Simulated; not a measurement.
Runs of the program on Cu2O (Cuprite). Symmetry: Pn-3m, No. 224, cubic system. The conventional cell has a = 4.260 Å, b = 4.260 Å, c = 4.260 Å, α = 90.00°, β = 90.00°, γ = 90.00°. Cu (site symmetry -3m) is surrounded by 2 O at 1.84 Å. Around O (site symmetry -43m) lie 4 Cu at 1.84 Å.

| task | level | potentials or basis | U | cell | cutoff (eV) | points for each segment of the path | hubbard projectors | double counting | gap on the mesh (eV) | pressure (GPa) |
| --- | --- | --- | --- | --- | --- | --- | --- | --- | --- | --- |
| band structure | r2SCAN | built-in PAW | - | as given | 500 | 14 | - | - | (b) | -1.2 |
| band structure | PBE | PseudoDojo standard (PBE files) | - | as given | 1252 | 14 | - | - | 0.50 | 3.2 |
| relaxation of cell and atoms | SVWN5 | built-in PAW | - | relaxed | 420 | - | - | - | 0.71 | 0.0 |
| band structure | LDA | built-in PAW | - | as given | 420 | 14 | - | - | (c) | (a) |
| band structure | PBEsol+U | built-in PAW | Cu d U = 3 eV | as given | 420 | 14 | ortho-atomic (the default) | fll (the default) | 0.70 | -1.4 |

Alike in all rows: no spin polarisation; k mesh 6 × 6 × 6; smearing fermi-dirac 0.05 eV.

Q: Estimate the missing entries.

A: (a) -8.4; (b) 0.77; (c) 0.54.

Caveats: the PAW data sets come from PBE, with cores solved anew for the run's functional, which leaves a small shift of forces and pressure (some runs); the plane-wave basis is chosen anew once the cell has moved, so the energies of steps on either side of that aren't comparable (some runs).

A k mesh can miss the band edges.

Wall time of the runs with 6 atoms in the input: PBEsol+U band structure, 7.7 s; LDA band structure, 9.3 s; r2SCAN band structure, 12 s; SVWN5 cell relaxation, 12 s; PBE band structure, 39 s. They ran on 2 threads of Arm Neoverse V2. Launch command: `dft run input.yaml --threads 2 --pin off --max-ram 5120MiB --backend cpu --events-out ev --progress --plain --runs-dir out`. This isn't a like-for-like benchmark. The hosts were shared with other jobs. The program was a development build.
